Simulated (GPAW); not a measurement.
# WS2 (R3m) in GPAW: equation of state with r2SCAN

Aim: the equation of state of WS2 with r2SCAN.

Program: GPAW 26.7.0. These are calculated values, not measurements. Logs are shortened: lines on timing, memory, paths and dates and some standing lists are left out, and cuts for length are marked. The log counts tension as positive stress, the text compression.

### Step 1. The crystal as given

The structure is trigonal, space group R3m (No. 160). The conventional cell has a = 3.158 Å, b = 3.158 Å, c = 18.490 Å, α = 90.00°, β = 90.00°, γ = 120.00°. W (site symmetry 3m) has 6 S at 2.39 to 2.42 Å as nearest neighbours. Around S (site symmetry 3m) lie 3 W at 2.42 Å. S (site symmetry 3m) is surrounded by 3 W at 2.39 Å.

Measurements of this composition are mostly on another form, of space group No. 194.

### Step 2. Equation of state, r2SCAN

run.py

```python
from ase import Atoms
from ase.eos import EquationOfState
from ase.io import Trajectory
from ase.units import GPa
from ase.parallel import parprint
from gpaw import GPAW, PW

atoms = Atoms(['W', 'S', 'S'],
              cell=[[1.579, 0.9116360751, 6.1633333333],
                    [-1.579, 0.9116360751, 6.1633333333],
                    [0.0, -1.8232721501, 6.1633333333]],
              scaled_positions=[[0.0, 0.0, 0.0],
                                [0.581, 0.581, 0.581],
                                [0.7503, 0.7503, 0.7503]],
              pbc=True)

traj = Trajectory('eos.traj', 'w')
volumes, energies = [], []
for x in [0.94, 0.96, 0.98, 1.0, 1.02, 1.04, 1.06]:
    a = atoms.copy()
    a.set_cell(atoms.cell * x**(1 / 3), scale_atoms=True)
    calc = GPAW(mode=PW(600),
                xc='MGGA_X_R2SCAN+MGGA_C_R2SCAN',
                kpts={'size': (7, 7, 7), 'gamma': True},
                occupations={'name': 'fermi-dirac', 'width': 0.05},
                nbands=25,
                convergence={'density': 1e-05, 'energy': 1e-05},
                maxiter=150,
                txt=f'eos-{x:.2f}.txt')
    a.calc = calc
    energies.append(a.get_potential_energy(force_consistent=True))
    volumes.append(a.get_volume())
    p = -a.get_stress()[:3].mean() / GPa
    calc.write(f'eos-{x:.2f}.gpw')
    traj.write(a)
    parprint(f'{x:.2f} {volumes[-1]:10.4f} A^3 {energies[-1]:14.6f} eV {p:9.3f} GPa', flush=True)

v0, e0, B = EquationOfState(volumes, energies, eos='birchmurnaghan').fit()
parprint(f'V0 = {v0:.4f} A^3, E0 = {e0:.6f} eV, B0 = {B / GPa:.2f} GPa')
```

Potentials or basis: GPAW PAW data sets (gpaw-data 1.2.1), pw.

Started as:

```console
OMP_NUM_THREADS=1 mpirun -n 4 gpaw python run.py
```

The log of the run:

```text
__  _  _
 | _ |_)|_||  |
 |__||  | ||/\| - 26.7.0

Input parameters:
  mode=PW(ecut=600.0),
  convergence={'density': 1e-05, 'energy': 1e-05},
  kpts=MonkhorstPack(size=(7, 7, 7), gamma=True),
  maxiter=150,
  nbands=25,
  occupations=Occupations(name='fermi-dirac', width=0.05),
  xc=XC(name='MGGA_X_R2SCAN+MGGA_C_R2SCAN')

Diagonalizing LCAO Hamiltonian
Converting LCAO to pw mode

       S

       S

       W

Atoms  # Å, Bohr magnetons
|   | symbol |        x |        y |         z |    initial magnetic moments |
|---|--------|----------|----------|-----------|-----------------------------|
| 0 |      W | 0.000000 | 0.000000 |  0.000000 | ( 0.0000,  0.0000,  0.0000) |
| 1 |      S | 0.000000 | 0.000000 | 10.523390 | ( 0.0000,  0.0000,  0.0000) |
| 2 |      S | 0.000000 | 0.000000 | 13.589844 | ( 0.0000,  0.0000,  0.0000) |

Unit cell  # Å
| periodic |         x |         y |        z |  lengths |    angles |
|----------|-----------|-----------|----------|----------|-----------|
|      yes |  1.546766 |  0.893026 | 6.037516 | 6.296156 | 28.442674 |
|      yes | -1.546766 |  0.893026 | 6.037516 | 6.296156 | 28.442674 |
|      yes |  0.000000 | -1.786052 | 6.037516 | 6.296156 | 28.442674 |

Number of symmetries: 6
Symmetry operations  # r_c * U_cc + t_c -> r_c
|   | kind |            matrix            |
|---|------|------------------------------|
| 0 |  E   |  1, 0, 0,  0, 1, 0,  0, 0, 1 |
| 1 |  σ   |  1, 0, 0,  0, 0, 1,  0, 1, 0 |
| 2 |  σ   |  0, 1, 0,  1, 0, 0,  0, 0, 1 |
| 3 |  C3  |  0, 1, 0,  0, 0, 1,  1, 0, 0 |
| 4 |  C3  |  0, 0, 1,  1, 0, 0,  0, 1, 0 |
| 5 |  σ   |  0, 0, 1,  0, 1, 0,  1, 0, 0 |

BZ-sampling:
  Number of BZ points: 343
  Number of IBZ points: 44

  Monkhorst-Pack size: [7, 7, 7]
  Monkhorst-Pack shift: [0, 0, 0]

K-points  # in reciprocal-cell coordinates
|     |                                coordinates |     weight |
|-----|--------------------------------------------|------------|
|   0 | (  0.00000000,   0.00000000,   0.00000000) | 0.00291545 |
|   1 | (  0.14285714,   0.00000000,  -0.14285714) | 0.01749271 |
|   2 | (  0.14285714,   0.00000000,   0.00000000) | 0.01749271 |
|   3 | (  0.14285714,   0.14285714,  -0.14285714) | 0.01749271 |
|   4 | (  0.14285714,   0.14285714,   0.00000000) | 0.01749271 |
|   5 | (  0.14285714,   0.14285714,   0.14285714) | 0.00583090 |
|   6 | (  0.28571429,  -0.14285714,  -0.14285714) | 0.01749271 |
|   7 | (  0.28571429,   0.00000000,  -0.28571429) | 0.01749271 |
|   8 | (  0.28571429,   0.00000000,  -0.14285714) | 0.03498542 |
|   9 | (  0.28571429,   0.00000000,   0.00000000) | 0.01749271 |
| ... |                                            |            |
|  43 | (  0.42857143,   0.42857143,   0.42857143) | 0.00583090 |

Plane wave coefficients: 1689
Cutoff: 600.0 eV

Spin-components: 1 (collinear spins)
Bands:           25
Projectors:      16
Spin-degeneracy: 2
Datatype:        complex128

Parallelization:
  kpt:    4
  domain: 1
  band:   1

Density:
  Valence electrons: 26.0
  Components: 1
  Grid points: [36 36 36]
  Charge: 0.0  # |e|

Potential:
  Grid points: [36 36 36]

species:
  W:
    name:    Tungsten
    Z:       74.0
    valence: 14
    core:    60
    charge:  0.0  # [|e|]
    compensation charges:
      type: gauss
      rc: 0.40  # [Å]
      lmax: 2
    cutoffs:
      filter: 2.36  # [Å]
      core: 3.02  # [Å]
    projectors
    | kind |    occ | energy [eV] | rcut [Å] |
    |------|--------|-------------|----------|
    |   5s |  2.000 |     -78.830 |    1.344 |
    |   6s |  2.000 |      -5.697 |    1.344 |
    |   5p |  6.000 |     -43.233 |    1.355 |
    |   6p |  0.000 |      -1.367 |    1.355 |
    |   5d |  4.000 |      -4.494 |    1.228 |
    |    d |        |      22.717 |    1.228 |

    Using partial waves for W as LCAO basis

  S:
    name:    Sulfur
    Z:       16.0
    valence: 6
    core:    10
    charge:  0.0  # [|e|]
    compensation charges:
      type: gauss
      rc: 0.24  # [Å]
      lmax: 2
    cutoffs:
      filter: 1.77  # [Å]
      core: 1.66  # [Å]
    projectors
    | kind |    occ | energy [eV] | rcut [Å] |
    |------|--------|-------------|----------|
    |   3s |  2.000 |     -17.254 |    0.974 |
    |   3p |  4.000 |      -7.008 |    0.979 |
    |    s |        |       9.957 |    0.974 |
    |    p |        |      20.203 |    0.979 |
    |    d |        |       0.000 |    0.900 |

    Using partial waves for S as LCAO basis

Reference energy: -460486.911450  # eV

eigensolver:
  PPCG
  Converge bands: occupied
  niter=2

density mixing:
  MSR1-Mixer
  Pratt-step length: 0.05
  Maximum mixing coefficient: 0.75
  Old densities: 10
  SVD Regularization: 0.005
  Good broyden scale: 1.0
  Trust region scale: 1.0
  Backstep threshold: 4.0
  History deletion threshold: 6.0
  Fourier metric: weight=20.0, sigma=0.015

occupation numbers:
  Fermi-Dirac:
    width: 0.0500  # eV

poisson solver:
  ecut: 4800.0  # eV

xc functional:
  name: MGGA_X_R2SCAN+MGGA_C_R2SCAN with 2 nearest neighbor stencil

convergence criteria:
[... 6 lines left out ...]
|iter     | |      energy | eigst |  dens |
|---------|-|-------------|-------|-------|
|iter:   1| |  -49.406614 | +0.29 |       |
|iter:   2| |  -43.671721 | -1.58 | -1.21 |
|iter:   3| |  -43.840809 | -1.51 | -1.23 |
|iter:   4| |  -43.602481 | -2.20 | -1.37 |
|iter:   5| |  -43.581827 | -2.87 | -1.62 |
|iter:   6| |  -43.583360 | -3.11 | -1.85 |
|iter:   7| |  -43.583885 | -4.42 | -2.72 |
|iter:   8| |  -43.583820 | -5.17 | -2.98 |
|iter:   9| |  -43.583837c| -5.91 | -3.34 |
|iter:  10| |  -43.583837c| -7.68c| -4.34 |
|iter:  11| |  -43.583837c| -7.64c| -4.84 |
|iter:  12| |  -43.583837c| -8.30c| -5.44c|

Converged in 12 steps
Energy contributions relative to reference atoms: (reference = -460486.911450)

Energy contributions:
  Kinetic:          36.052873
  Coulomb:         -34.126358
  Zero:             -0.086859
  External:          0.000000
  Xc:              -45.423493
  Entropy:          -0.000000
  Spinorbit:         0.000000
  ----------------------------
  Free energy:     -43.583837
  Extrapolated:    -43.583837

dipole moment: (0.000000, -0.000000, -49.969813)  # |e|*Ang

Fermi level: 10.248
Eigenvalues  # (at kpt = [0.000, 0.000, 0.000])
| band index |      eig [eV] | occ [0-2] |
|------------|---------------|-----------|
|          0 |       -66.728 |     2.000 |
|        ... |               |           |
|          5 |        -4.962 |     2.000 |
|          6 |         1.202 |     2.000 |
|          7 |         5.626 |     2.000 |
|          8 |         5.626 |     2.000 |
|          9 |         7.048 |     2.000 |
|         10 |         7.048 |     2.000 |
[... 8 lines left out ...]
|         19 |        18.959 |     0.000 |
|         20 |        20.162 |     0.000 |
|        ... |               |           |
|         24 |        23.795 |     0.000 |

Gap: 1.232 eV
Transition (v -> c):
  (s=0, k=43, n=12, [0.43, 0.43, 0.43]) -> (s=0, k=1, n=13, [0.14, 0.00, -0.14])
Direct/indirect transitions are different
Direct gap: 2.567 eV
Transition at: (s=0, k=43, n=12, [0.43, 0.43, 0.43])

Stress tensor  # eV/Ang^3
|         x |         y |         z |
|-----------|-----------|-----------|
| -0.095370 |  0.000000 | -0.000000 |
|  0.000000 | -0.095370 |  0.000000 |
| -0.000000 |  0.000000 | -0.091760 |

# Writing to eos-0.94.gpw (mode='')
```

stdout:

```text
<dir> UserWarning: The angles between your unit-cell vectors are 28.4, 28.4 and 28.4 degrees.  Results may be wrong!  Please Niggli-reduce your unit-cell so that the angles are closer to 90 degrees:

  from ase.build import niggli_reduce
  niggli_reduce(atoms)

  warnings.warn(
<dir> UserWarning: The angles between your unit-cell vectors are 28.4, 28.4 and 28.4 degrees.  Results may be wrong!  Please Niggli-reduce your unit-cell so that the angles are closer to 90 degrees:

  from ase.build import niggli_reduce
  niggli_reduce(atoms)

  warnings.warn(
<dir> UserWarning: The angles between your unit-cell vectors are 28.4, 28.4 and 28.4 degrees.  Results may be wrong!  Please Niggli-reduce your unit-cell so that the angles are closer to 90 degrees:

  from ase.build import niggli_reduce
  niggli_reduce(atoms)

  warnings.warn(
<dir> UserWarning: The angles between your unit-cell vectors are 28.4, 28.4 and 28.4 degrees.  Results may be wrong!  Please Niggli-reduce your unit-cell so that the angles are closer to 90 degrees:

  from ase.build import niggli_reduce
  niggli_reduce(atoms)

  warnings.warn(
0.94    50.0378 A^3     -43.583837 eV    15.087 GPa
0.96    51.1025 A^3     -43.669107 eV    10.477 GPa
0.98    52.1671 A^3     -43.725313 eV     6.329 GPa
1.00    53.2317 A^3     -43.755331 eV     2.596 GPa
1.02    54.2964 A^3     -43.761801 eV    -0.765 GPa
1.04    55.3610 A^3     -43.747051 eV    -3.791 GPa
1.06    56.4256 A^3     -43.713187 eV    -6.514 GPa
V0 = 54.0724 A^3, E0 = -43.762277 eV, B0 = 165.62 GPa
```

It took 12 min on 4 MPI ranks of Arm Neoverse V2, shared host; peak memory 0.91 GiB.

What came out:

```
Equilibrium volume                        : 18.02 Å³/atom (rough: see the caveat)
Bulk modulus at fixed shape and positions : 166 GPa (rough)
```

Energy against volume, from the lowest point:
```tsv
volume (Å³/atom)	energy (meV/atom)
16.679	59.32
17.034	30.90
17.389	12.16
17.744	2.16
18.099	0.00
18.454	4.92
18.809	16.20
```

Caveat: the cell was scaled at fixed shape and fractional positions, which overstates the stiffness of a crystal with free parameters, most of all of layers and chains; the PAW data sets were made with another functional, which shifts forces and pressure a little; the program warned that so skewed a cell can give wrong results.
